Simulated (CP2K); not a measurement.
# InGaP2 (R3m) in CP2K: further runs

The runs below take InGaP2 through band structure, with LDA, PBEsol, r2SCAN.

Program: CP2K 2026.2. These are calculated values, not measurements. Logs are shortened: lines on timing, memory, paths and dates and some standing lists are left out, and cuts for length are marked.

## (1) The crystal as given

It takes space group R3m (No. 160, trigonal). The conventional cell has a = 4.055 Å, b = 4.055 Å, c = 19.903 Å, α = 90.00°, β = 90.00°, γ = 120.00°. In (site symmetry 3m) is surrounded by 4 P at 2.52 to 2.58 Å. Around Ga (site symmetry 3m) lie 4 P at 2.38 to 2.45 Å. P (site symmetry 3m) has 3 Ga at 2.45 Å and 1 In at 2.58 Å as nearest neighbours. P (site symmetry 3m) is surrounded by 1 Ga at 2.38 Å and 3 In at 2.52 Å.

The cell comes from a database or a generator and needn't be the stable form of this composition.

## (2) Band structure, LDA

File ingap2_bands.inp:

```
&GLOBAL
  PROJECT ingap2_bands
  RUN_TYPE ENERGY_FORCE
  PRINT_LEVEL LOW
&END GLOBAL
&FORCE_EVAL
  METHOD QS
  STRESS_TENSOR ANALYTICAL
  &DFT
    BASIS_SET_FILE_NAME BASIS_MOLOPT_UZH
    POTENTIAL_FILE_NAME GTH_POTENTIALS
    &MGRID
      CUTOFF 450
      REL_CUTOFF 60
      NGRIDS 4
    &END MGRID
    &QS
      METHOD GPW
      EPS_DEFAULT 1.0E-9
    &END QS
    &KPOINTS
      SCHEME MONKHORST-PACK 8 8 8
      GAMMA_CENTERED T
      SYMMETRY T
      SYMMETRY_BACKEND SPGLIB
    &END KPOINTS
    &SCF
      SCF_GUESS ATOMIC
      EPS_SCF 1.0E-6
      MAX_SCF 100
      ADDED_MOS 14
      CHOLESKY OFF
      EPS_EIGVAL 1.0E-7
      &DIAGONALIZATION ON
        ALGORITHM STANDARD
      &END DIAGONALIZATION
      &MIXING ON
        METHOD BROYDEN_MIXING
        ALPHA 0.4
        BETA 1.5
        NBUFFER 8
      &END MIXING
      &SMEAR ON
        METHOD FERMI_DIRAC
        ELECTRONIC_TEMPERATURE 1160.45
      &END SMEAR
    &END SCF
    &XC
      &XC_FUNCTIONAL
        &LDA_X
        &END LDA_X
        &LDA_C_PW
        &END LDA_C_PW
      &END XC_FUNCTIONAL
    &END XC
    &PRINT
      &KPOINTS ON
      &END KPOINTS
      &MULLIKEN ON
      &END MULLIKEN
      &MO ON
        ENERGIES T
        OCCUPATION_NUMBERS T
        &EACH
          QS_SCF 0
        &END EACH
        ADD_LAST NUMERIC
      &END MO
      &BAND_STRUCTURE
        FILE_NAME bands.bs
        ADDED_MOS 2
        &KPOINT_SET
          UNITS B_VECTOR
          NPOINTS 10
          SPECIAL_POINT GAMMA 0.00000000 0.00000000 0.00000000
          SPECIAL_POINT L 0.00000000 -0.50000000 0.00000000
          SPECIAL_POINT B1 -0.37483719 -0.31258140 0.18741860
        &END KPOINT_SET
        &KPOINT_SET
          UNITS B_VECTOR
          NPOINTS 10
          SPECIAL_POINT B -0.31258140 -0.31258140 -0.18741860
          SPECIAL_POINT Z 0.00000000 0.00000000 -0.50000000
          SPECIAL_POINT GAMMA 0.00000000 0.00000000 0.00000000
          SPECIAL_POINT X -0.34370930 -0.34370930 0.34370930
        &END KPOINT_SET
        &KPOINT_SET
          UNITS B_VECTOR
          NPOINTS 10
          SPECIAL_POINT Q -0.34370930 -0.31258140 0.00000000
          SPECIAL_POINT F -0.50000000 0.00000000 0.00000000
          SPECIAL_POINT P1 -0.46887211 0.00000000 -0.18741860
          SPECIAL_POINT Z 0.00000000 0.00000000 -0.50000000
        &END KPOINT_SET
        &KPOINT_SET
          UNITS B_VECTOR
          NPOINTS 10
          SPECIAL_POINT L 0.00000000 -0.50000000 0.00000000
          SPECIAL_POINT P 0.00000000 -0.46887211 -0.34370930
        &END KPOINT_SET
      &END BAND_STRUCTURE
    &END PRINT
  &END DFT
  &SUBSYS
    &CELL
      A 4.0547435302 0.0000000000 0.0000000000
      B -2.0273717651 3.5115109030 0.0000000000
      C -2.0273717651 -1.1705036343 6.6343427726
      PERIODIC XYZ
    &END CELL
    &COORD
      SCALED
      In  0.9995060000 0.4997530000 0.4992590000
      Ga  0.9995620000 0.9997810000 0.9993430000
      P   0.7400840000 0.3700420000 0.1101260000
      P   0.7608500000 0.8804250000 0.6412750000
    &END COORD
    &KIND In
      BASIS_SET TZVP-MOLOPT-PBE-GTH-q13
      POTENTIAL GTH-PADE-q13
    &END KIND
    &KIND Ga
      BASIS_SET TZVP-MOLOPT-PBE-GTH-q13
      POTENTIAL GTH-PADE-q13
    &END KIND
    &KIND P
      BASIS_SET TZVP-MOLOPT-PBE-GTH-q5
      POTENTIAL GTH-PADE-q5
    &END KIND
    &PRINT
      &ATOMIC_COORDINATES ON
      &END ATOMIC_COORDINATES
      &CELL ON
      &END CELL
    &END PRINT
  &END SUBSYS
  &PRINT
    &FORCES ON
    &END FORCES
    &STRESS_TENSOR ON
    &END STRESS_TENSOR
  &END PRINT
&END FORCE_EVAL
```

Potentials or basis: GTH_POTENTIALS In GTH-PADE-q13, Ga GTH-PADE-q13, P GTH-PADE-q5; TZVP-MOLOPT-PBE-GTH basis.

Run with:

```
$ OMP_NUM_THREADS=1 mpirun -n 3 cp2k.psmp -i ingap2_bands.inp -o ingap2_bands.out
```

ingap2_bands.out:

```text

 CP2K| version string:                                       CP2K version 2026.2
 CP2K| Input file name                                          ingap2_bands.inp

 GLOBAL| Force Environment number                                              1
 GLOBAL| Basis set file name                                    BASIS_MOLOPT_UZH
 GLOBAL| Potential file name                                      GTH_POTENTIALS
 GLOBAL| MM Potential file name                                     MM_POTENTIAL
 GLOBAL| Coordinate file name                                      __STD_INPUT__
 GLOBAL| Method name                                                        CP2K
 GLOBAL| Project name                                               ingap2_bands
 GLOBAL| Run type                                                   ENERGY_FORCE
 GLOBAL| FFT library                                                       FFTW3
[... 6 lines left out ...]
 GLOBAL| Total number of message passing processes                             3
 GLOBAL| Number of threads for this process                                    1
 GLOBAL| CPU model name                          Intel(R) Xeon(R) Platinum 8488C

 CELL| Volume [angstrom^3]:                                            94.461604
 CELL| Vector a [angstrom]:       4.055     0.000     0.000   |a| =     4.054744
 CELL| Vector b [angstrom]:      -2.027     3.512     0.000   |b| =     4.054744
 CELL| Vector c [angstrom]:      -2.027    -1.171     6.634   |c| =     7.035255
 CELL| Angle (b,c), alpha [degree]:                                    90.000000
 CELL| Angle (a,c), beta  [degree]:                                   106.748617
 CELL| Angle (a,b), gamma [degree]:                                   120.000000
 CELL| Numerically orthorhombic:                                              NO
 CELL| Periodicity                                                           XYZ

 CELL_REF| Volume [angstrom^3]:                                        94.461604
 CELL_REF| Vector a [angstrom     4.055     0.000     0.000   |a| =     4.054744
 CELL_REF| Vector b [angstrom    -2.027     3.512     0.000   |b| =     4.054744
 CELL_REF| Vector c [angstrom    -2.027    -1.171     6.634   |c| =     7.035255
 CELL_REF| Angle (b,c), alpha [degree]:                                90.000000
 CELL_REF| Angle (a,c), beta  [degree]:                               106.748617
 CELL_REF| Angle (a,b), gamma [degree]:                               120.000000
 CELL_REF| Numerically orthorhombic:                                          NO
 CELL_REF| Periodicity                                                       XYZ

[... 8 lines left out ...]
 TOTAL NUMBERS AND MAXIMUM NUMBERS

  Total number of            - Atomic kinds:                                   3
                             - Atoms:                                          4
                             - Shell sets:                                     4
                             - Shells:                                        34
                             - Primitive Cartesian functions:                 20
                             - Cartesian basis functions:                    116
                             - Spherical basis functions:                    102

  Maximum angular momentum of- Orbital basis functions:                        3
                             - Local part of the GTH pseudopotential:          0
                             - Non-local part of the GTH pseudopotential:      4

 MODULE QUICKSTEP: ATOMIC COORDINATES IN ANGSTROM

   Atom Kind Element         X             Y             Z       Z(eff)     Mass
      1    1 In   49      2.027372      1.170504      3.312255  13.0000 114.8180
      2    2 Ga   31      0.000000      2.341007      6.629984  13.0000  69.7230
      3    3 P    15      2.027372      1.170504      0.730614   5.0000  30.9738
      4    3 P    15      0.000000      2.341007      4.254438   5.0000  30.9738

 SCF PARAMETERS         Density guess:                                    ATOMIC
[... 32 lines left out ...]
 MO|      2              -0.385863             -10.499872               2.000000
 MO|      3              -0.383943             -10.447612               2.000000
 MO|      4              -0.382609             -10.411310               2.000000
 MO|      5              -0.382341             -10.404023               2.000000
 MO|      6              -0.373701             -10.168925               2.000000
[... 518 lines left out ...]
 MO|     31               0.603602              16.424839               0.000000
 MO|     32               0.627685              17.080176               0.000000
 MO| Sum:                                                              36.000001
 MO| E(Fermi):            0.164371 a.u.          4.472755 eV

 [... the levels of further k-points ...]

 !-----------------------------------------------------------------------------!
                     Mulliken Population Analysis

 #  Atom  Element  Kind  Atomic population                           Net charge
       1     In       1         12.655778                              0.344222
       2     Ga       2         12.853139                              0.146861
       3     P        3          5.206137                             -0.206137
       4     P        3          5.284946                             -0.284946
 # Total charge                             36.000000                  0.000000

 !-----------------------------------------------------------------------------!

 KPOINTS| Band Structure Calculation
 KPOINTS| Number of k-point sets                                               4
 KPOINTS| Number of added MOs/bands                                            2
 KPOINTS| Number of k-points in set    1                                      21
 KPOINTS| In units of b-vector [2pi/Bohr]
 KPOINTS| Special point     1       GAMMA     0.000000     0.000000     0.000000
 KPOINTS| Special point     2           L     0.000000    -0.500000     0.000000
 KPOINTS| Special point     3          B1    -0.374837    -0.312581     0.187419
 KPOINTS| Number of k-points in set    2                                      31
 KPOINTS| In units of b-vector [2pi/Bohr]
 KPOINTS| Special point     1           B    -0.312581    -0.312581    -0.187419
 KPOINTS| Special point     2           Z     0.000000     0.000000    -0.500000
 KPOINTS| Special point     3       GAMMA     0.000000     0.000000     0.000000
 KPOINTS| Special point     4           X    -0.343709    -0.343709     0.343709
 KPOINTS| Number of k-points in set    3                                      31
 KPOINTS| In units of b-vector [2pi/Bohr]
 KPOINTS| Special point     1           Q    -0.343709    -0.312581     0.000000
 KPOINTS| Special point     2           F    -0.500000     0.000000     0.000000
 KPOINTS| Special point     3          P1    -0.468872     0.000000    -0.187419
 KPOINTS| Special point     4           Z     0.000000     0.000000    -0.500000
 KPOINTS| Number of k-points in set    4                                      11
 KPOINTS| In units of b-vector [2pi/Bohr]
 KPOINTS| Special point     1           L     0.000000    -0.500000     0.000000
 KPOINTS| Special point     2           P     0.000000    -0.468872    -0.343709

 ENERGY| Total FORCE_EVAL ( QS ) energy [hartree]           -144.188606009703335

 FORCES| Atomic forces [hartree/bohr]
 FORCES|   Atom     x               y               z               |f|
 FORCES|      1 -5.48708111E-08 -4.59569929E-11 -2.41357756E-04   2.41357762E-04
 FORCES|      2 -4.26967766E-06 -2.46299650E-06 -8.91057970E-04   8.91071604E-04
 FORCES|      3  8.22117082E-10 -2.33092193E-08  1.33575744E-03   1.33575744E-03
 FORCES|      4 -4.27243514E-09 -1.76278608E-08 -3.42560141E-04   3.42560142E-04
 FORCES| Sum    -4.32799879E-06 -2.50397953E-06 -1.39218430E-04
 FORCES| Total atomic force                                       1.39308194E-04

 STRESS| Analytical stress tensor [bar]
 STRESS|                        x                   y                   z
 STRESS|      x       -4.05201143825E+04   5.68766774057E-01  -1.16259533942E+00
 STRESS|      y        5.68766774057E-01  -4.05215307520E+04  -6.66234472969E-01
 STRESS|      z       -1.16259533942E+00  -6.66234472969E-01  -4.12203425370E+04
 STRESS| 1/3 Trace                                            -4.07539958905E+04
 STRESS| Determinant                                          -6.76812079935E+13

 STRESS| Eigenvectors and eigenvalues of the analytical stress tensor [bar]
 STRESS|                        1                   2                   3
 STRESS| Eigenvalues  -4.12203451007E+04  -4.05217307899E+04  -4.05199117809E+04
 STRESS|      x           0.001659526926     -0.332144133933      0.943227183803
 STRESS|      y           0.000952025915      0.943228579953      0.332142950560
 STRESS|      z           0.999998169807     -0.000346776553     -0.001881523048
```

It took 1.8 min on 3 MPI ranks of Intel Xeon Platinum 8488C (Sapphire Rapids), shared host.

What came out:

| Item | Value |
| --- | --- |
| Free energy | -3923.5715 eV |
| Pressure | -4.1 GPa |
| Largest force | 0.069 eV/Å |
| Band gap on the k mesh | 0.33 eV, direct |
| Band gap along the path | 0.33 eV, direct |
| Mulliken charges | In +0.34; Ga +0.15; P -0.21, -0.28 e |

Forces in eV/Å, atoms in the order of the input:
```
In   0.000  0.000 -0.012
Ga   0.000  0.000 -0.046
P    0.000  0.000  0.069
P    0.000  0.000 -0.018
```

Levels at the corners of the path, in eV from the valence-band top:
```tsv
point	band 16	band 17	band 18	band 19	band 20	band 21
Γ	-0.20	0.00	0.00	0.33	1.41	3.73
L	-2.92	-2.15	-1.63	1.88	2.74	4.24
B1	-3.31	-2.11	-1.87	2.48	2.61	4.62
B	-3.31	-2.11	-1.87	2.48	2.61	4.62
Z	-0.96	-0.39	-0.39	0.96	2.13	4.23
Γ	-0.20	0.00	0.00	0.33	1.41	3.73
X	-3.24	-2.21	-1.86	2.27	3.37	4.12
Q	-3.24	-2.21	-1.86	2.27	3.37	4.12
F	-2.51	-1.11	-1.02	1.07	1.60	1.89
P1	-2.46	-1.74	-1.15	1.45	1.93	2.21
Z	-0.96	-0.39	-0.39	0.96	2.13	4.23
L	-2.92	-2.15	-1.63	1.88	2.74	4.24
P	-2.46	-1.74	-1.15	1.45	1.93	2.21
```

Caveat: Mulliken charges move with the basis; spin-orbit coupling is left out, which moves the levels of the heavy elements; the basis of atomic orbitals isn't converged, which shifts pressures, moduli and gaps.

## (3) Band structure, PBEsol

Changes to ingap2_bands.inp since step 2:

```diff
@@ -10,3 +10,3 @@
     BASIS_SET_FILE_NAME BASIS_MOLOPT_UZH
-    POTENTIAL_FILE_NAME GTH_POTENTIALS
+    POTENTIAL_FILE_NAME POTENTIAL_UZH
     &MGRID
@@ -14,3 +14,3 @@
       REL_CUTOFF 60
-      NGRIDS 4
+      NGRIDS 5
     &END MGRID
@@ -49,6 +49,6 @@
       &XC_FUNCTIONAL
-        &LDA_X
-        &END LDA_X
-        &LDA_C_PW
-        &END LDA_C_PW
+        &GGA_X_PBE_SOL
+        &END GGA_X_PBE_SOL
+        &GGA_C_PBE_SOL
+        &END GGA_C_PBE_SOL
       &END XC_FUNCTIONAL
@@ -70,6 +70,6 @@
         FILE_NAME bands.bs
-        ADDED_MOS 2
+        ADDED_MOS 6
         &KPOINT_SET
           UNITS B_VECTOR
-          NPOINTS 10
+          NPOINTS 8
           SPECIAL_POINT GAMMA 0.00000000 0.00000000 0.00000000
@@ -80,3 +80,3 @@
           UNITS B_VECTOR
-          NPOINTS 10
+          NPOINTS 8
           SPECIAL_POINT B -0.31258140 -0.31258140 -0.18741860
@@ -88,3 +88,3 @@
           UNITS B_VECTOR
-          NPOINTS 10
+          NPOINTS 8
           SPECIAL_POINT Q -0.34370930 -0.31258140 0.00000000
@@ -96,3 +96,3 @@
           UNITS B_VECTOR
-          NPOINTS 10
+          NPOINTS 8
           SPECIAL_POINT L 0.00000000 -0.50000000 0.00000000
@@ -119,3 +119,3 @@
       BASIS_SET TZVP-MOLOPT-PBE-GTH-q13
-      POTENTIAL GTH-PADE-q13
+      POTENTIAL GTH-PBE-q13
     &END KIND
@@ -123,3 +123,3 @@
       BASIS_SET TZVP-MOLOPT-PBE-GTH-q13
-      POTENTIAL GTH-PADE-q13
+      POTENTIAL GTH-PBE-q13
     &END KIND
@@ -127,3 +127,3 @@
       BASIS_SET TZVP-MOLOPT-PBE-GTH-q5
-      POTENTIAL GTH-PADE-q5
+      POTENTIAL GTH-PBE-q5
     &END KIND
```

Potentials or basis: POTENTIAL_UZH In GTH-PBE-q13, Ga GTH-PBE-q13, P GTH-PBE-q5; TZVP-MOLOPT-PBE-GTH basis.

Run with:

```
$ OMP_NUM_THREADS=1 mpirun -n 3 cp2k.psmp -i ingap2_bands.inp -o ingap2_bands.out
```

Wall time 1.7 min (3 MPI ranks of Intel Xeon Platinum 8488C (Sapphire Rapids), shared host).

The run converged. Its results:

```
Free energy             : -3914.3882 eV
Pressure                : -1.7 GPa
Largest force           : 0.056 eV/Å
Band gap on the k mesh  : 0.44 eV, direct
Band gap along the path : 0.44 eV, direct
Mulliken charges        : In +0.46; Ga +0.29; P -0.33, -0.41 e
```

Forces on the atoms (eV/Å):
```
In   0.000  0.000 -0.056
Ga  -0.016 -0.008 -0.026
P   -0.001  0.001  0.040
P   -0.001  0.000  0.016
```

Stress tensor (GPa, compression positive):
```
-1.74 -0.01 -0.03
-0.01 -1.74 -0.01
-0.03 -0.01 -1.60
```

Levels at the corners of the path, in eV from the valence-band top:
```csv
point,band 16,band 17,band 18,band 19,band 20,band 21
Γ,-0.19,0.00,0.00,0.44,1.50,3.74
L,-2.93,-2.16,-1.64,1.90,2.76,4.29
B1,-3.32,-2.12,-1.88,2.51,2.63,4.66
B,-3.33,-2.12,-1.88,2.51,2.63,4.66
Z,-0.97,-0.39,-0.39,1.03,2.21,4.24
Γ,-0.19,0.00,0.00,0.44,1.50,3.74
X,-3.25,-2.22,-1.86,2.28,3.41,4.12
Q,-3.25,-2.22,-1.86,2.28,3.41,4.12
F,-2.52,-1.11,-1.03,1.13,1.60,1.92
P1,-2.47,-1.74,-1.15,1.47,1.95,2.24
Z,-0.97,-0.39,-0.39,1.03,2.21,4.24
L,-2.93,-2.16,-1.64,1.90,2.76,4.29
P,-2.47,-1.74,-1.15,1.47,1.95,2.24
```

Caveat: Mulliken charges move with the basis; the potentials were made for another functional, which shifts forces and pressure; spin-orbit coupling is left out, which moves the levels of the heavy elements; the basis of atomic orbitals isn't converged, which shifts pressures, moduli and gaps.

[end of part 1 of 2]
